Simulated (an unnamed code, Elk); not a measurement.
# Where the states of ZrS lie

```
CELL_PARAMETERS angstrom
0.00000 2.62500 2.62500
2.62500 0.00000 2.62500
2.62500 2.62500 0.00000
ATOMIC_POSITIONS crystal
Zr 0.00000 0.00000 0.00000
S 0.50000 0.50000 0.50000
```

Conventional cell: a = 5.250 Å, b = 5.250 Å, c = 5.250 Å, α = 90.00°, β = 90.00°, γ = 90.00°. Zr (atom 1) has 6 S at 2.62 Å as nearest neighbours. S (atom 2) is surrounded by 6 Zr at 2.62 Å.

The cell is COD entry 9008781, as deposited and not checked against the literature; nothing was relaxed. It differs from other determinations.

Computed with DFT, PBE, all-electron APW+lo, Dirac cores, scalar-relativistic bands (Elk 11.2.3 with local patches).

Sampling and basis: a Γ-centred 9×9×9 k mesh, Fermi–Dirac smearing of 0.0136 eV, R·Kmax = 8 on the mean sphere radius, lmax = 10, no spin polarisation; Elk's stock basis has no local orbital for empty d or f shells, so empty levels can lie too high; the unnamed code's LAPW agrees with Elk's plain run of this crystal in finding no gap (where the two part, Elk's levels and gaps are left out).

States per eV and cell, averaged over 0.6 eV, from -5.5 to 3.5 eV, with energies (bin centres) from the Fermi level; empty bins are left out. The partial columns, the largest 4 alone, are parts inside the muffin-tin spheres by angular momentum, or the part between the spheres (interstitial), summed over atoms of an element.

```csv
E (eV),total,Zr d,interstitial,S p,S d
-5.3,2.69,0.33,1.01,1.24,0.01
-4.8,1.18,0.11,0.43,0.58,0.00
-4.2,0.25,0.02,0.08,0.13,0.00
-3.6,0.02,0.00,0.01,0.01,0.00
-3.0,0.06,0.02,0.03,0.00,0.00
-2.4,0.24,0.10,0.12,0.02,0.01
-1.9,0.44,0.18,0.20,0.04,0.02
-1.3,0.72,0.33,0.31,0.05,0.03
-0.7,1.05,0.50,0.42,0.08,0.04
-0.1,1.29,0.66,0.47,0.08,0.05
0.5,1.36,0.77,0.43,0.07,0.05
1.0,2.58,1.61,0.71,0.12,0.08
1.6,2.77,1.76,0.69,0.16,0.06
2.2,2.53,1.66,0.57,0.14,0.06
2.8,1.71,0.90,0.47,0.11,0.06
3.3,1.51,0.69,0.46,0.11,0.06
```

Task: Which of the resolved shells contributes most within 0.3 eV of the Fermi level?

Result: Zr d, with 52 % of all states there; S p follows with 6 %.

Wall-clock with 2 atoms in the input: unnamed code, 9.5 s, on one thread (processor not recorded). Time covers all that its run computed. The unnamed code was a development build.
